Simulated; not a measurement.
Predict the output of the script below (Python API).

The script, `hrh.py`:
```python
import dft as az

config = {
    "filling": "fermi_dirac",
    "width_ev": 0.05,
    "xc": "PBEsol",
}

structure = (
    az.Lattice.from_parameters(2.846075, 2.846075, 2.846075, alpha=60.0, beta=60.0, gamma=60.0)
    .atom("H", (0.5, 0.5, 0.5))
    .atom("Rh", (0.0, 0.0, 0.0))
)

calculation = (
    structure.calculation()
    .occupations(config["filling"], width=config["width_ev"])
    .kpoints(14, center="gamma")
    .functional(config["xc"])
    .band_table()
)
for label, variant in (("scalar-relativistic", calculation), ("spin-orbit", calculation.spin(soc=True))):
    rep = variant.run().report
    zero = rep["band_edges_ev"][0] if rep.get("band_edges_ev") else rep["fermi_energy_ev"]
    near = [round(e - zero, 3) for e in rep["eigenvalues_ev"][0] if abs(e - zero) < 2]
    print(label)
    print("  band edges (eV):", [round(e, 3) for e in rep.get("band_edges_ev") or []] or "none reported")
    print("  levels at k =", rep["kpoints_frac"][0], "within 2 eV of the zero:", near)
```

```console
$ python hrh.py
DeckWarning: basis.ecutwfc = 420 eV, auto-derived from the records' recommended cutoffs: set by H (normal level)
scalar-relativistic
  band edges (eV): none reported
  levels at k = [0.0, 0.0, 0.0] within 2 eV of the zero: [-1.324, -1.324]
spin-orbit
  band edges (eV): none reported
  levels at k = [0.0, 0.0, 0.0] within 2 eV of the zero: [-1.3, -1.3, -1.3, -1.3]
```
(Warnings from the package without file and line, repeats left out.)

Caveats:
- The structure comes from a database of computed cells and needn't be a stable or known phase.
- Levels are Kohn-Sham eigenvalues on this mesh.
- With spin-orbit coupling each level holds one electron and, with inversion or at time-reversal points, comes in pairs; a window in energy can cut a split set.
- Finished in 5.6 s on 1 thread of Arm Neoverse V2 (shared host), peak memory 0.44 GiB.
